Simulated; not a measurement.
**ZrS2: equation of state with r2SCAN**

Crystal: ZrS2.

```
Zr S
1.0
     3.69138    0.00000    0.00000
    -1.84569    3.19683    0.00000
     0.00000    0.00000    6.04108
Zr S
1 2
Direct
  0.00000 0.00000 0.00000
  0.33333 0.66667 0.23791
  0.66667 0.33333 0.76209
```

The cell is a database's computed one.

* Program: an electronic-structure code
* Task: equation of state
* Functional: r2SCAN
* Potentials or basis: all-electron LAPW, scalar-relativistic
* Basis error allowed: 0.002 eV/atom
* k mesh: 8 × 8 × 5
* Occupations: fermi-dirac, width 0.05 eV
* Spin: no spin polarisation

| Quantity | Value |
| --- | --- |
| Equilibrium volume | 23.77 Å³/atom |
| Bulk modulus at fixed shape and positions | 94 GPa |
| Pressure derivative of the bulk modulus | 4.0 |

Energy against volume, from the lowest point:
```
volume (Å³/atom)  energy (meV/atom)
          22.337              27.92
          22.813              12.00
          23.288               2.93
          23.763               0.00
          24.238               2.65
          24.714              10.34
          25.189              22.59
```

All runs of the series together: 2.1 min on 2 threads of AMD EPYC 7R43 64-Core Processor (Zen 3), on a shared host.

Caveat: the cell was scaled at fixed shape and fractional positions, which overstates the stiffness of a crystal with free parameters, most of all of layers and chains.
